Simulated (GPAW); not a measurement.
A calculation with GPAW 26.7.0 of AgI (ASE script, structure typed inline):

Contents of run.py:

```python
from ase import Atoms
from ase.dft.bandgap import bandgap
from ase.io import write
from ase.units import Bohr, GPa
from gpaw import GPAW, PW
from gpaw.elf import elf_from_dft_calculation

atoms = Atoms(['I', 'Ag'],
              cell=[[3.855, 0.0, 0.0],
                    [0.0, 3.855, 0.0],
                    [0.0, 0.0, 3.855]],
              scaled_positions=[[0.5, 0.5, 0.5],
                                [0.0, 0.0, 0.0]],
              pbc=True)

calc = GPAW(mode=PW(600),
            xc='PBE',
            kpts={'size': (7, 7, 7), 'gamma': True},
            occupations={'name': 'fermi-dirac', 'width': 0.05},
            nbands=23,
            convergence={'density': 1e-05, 'energy': 1e-05},
            maxiter=150,
            txt='gpaw.txt')
atoms.calc = calc
energy = atoms.get_potential_energy()
forces = atoms.get_forces()
stress = atoms.get_stress()
calc.write('gs.gpw')
write('result.traj', atoms)
print(f'Energy: {energy:.6f} eV')
print('Forces (eV/A):')
print(forces.round(4))
print('Stress (GPa):', (stress / GPa).round(3))
print('Fermi level:', round(calc.get_fermi_level(), 4), 'eV')
print(f'Gap: {bandgap(calc)[0]:.4f} eV, direct: {bandgap(calc, direct=True)[0]:.4f} eV')

# fields on the real-space grid
write('density.cube', atoms, data=calc.get_pseudo_density() * Bohr**3)
write('potential.cube', atoms, data=calc.get_electrostatic_potential())
write('elf.cube', atoms, data=elf_from_dft_calculation(calc).data)
```

Potentials or basis: GPAW PAW data sets (gpaw-data 1.2.1), pw.

Run with:

```bash
$ OMP_NUM_THREADS=1 python run.py
```

Measurements of this composition are mostly on another form, of space group No. 229.

Problem. Write the same calculation in another form: cli, Cartesian positions.

Solution. As run:

AgI.xyz

```xyz
2
Lattice="3.8550000000 0.0000000000 0.0000000000 0.0000000000 3.8550000000 0.0000000000 0.0000000000 0.0000000000 3.8550000000" Properties=species:S:1:pos:R:3 pbc="T T T"
I      1.9275000000      1.9275000000      1.9275000000
Ag     0.0000000000      0.0000000000      0.0000000000
```

Potentials or basis: GPAW PAW data sets (gpaw-data 1.2.1), pw.

Launch:

```bash
$ OMP_NUM_THREADS=1 gpaw run AgI.xyz -p 'mode=PW(600),xc=PBE,kpts={size:(7,7,7),gamma:True},occupations={name:fermi-dirac,width:0.05},nbands=23,convergence={density:1e-05,energy:1e-05},maxiter=150,txt=gpaw.txt' --properties efs -w gs.gpw
```

Both were run:

|  | ASE script, structure typed inline | cli, Cartesian positions |
| --- | --- | --- |
| Pressure | 0.1 GPa | 0.1 GPa |
| Band gap on the k mesh | none (metal or under the smearing width) | none (metal or under the smearing width) |

Keys that steer only the numerical path or the files written may differ.

Cost: two timed runs behind this (PBE single point; inputs of 2 atoms) took 17 s of wall time each, on one thread of Arm Neoverse V1. The hosts were shared with other jobs.
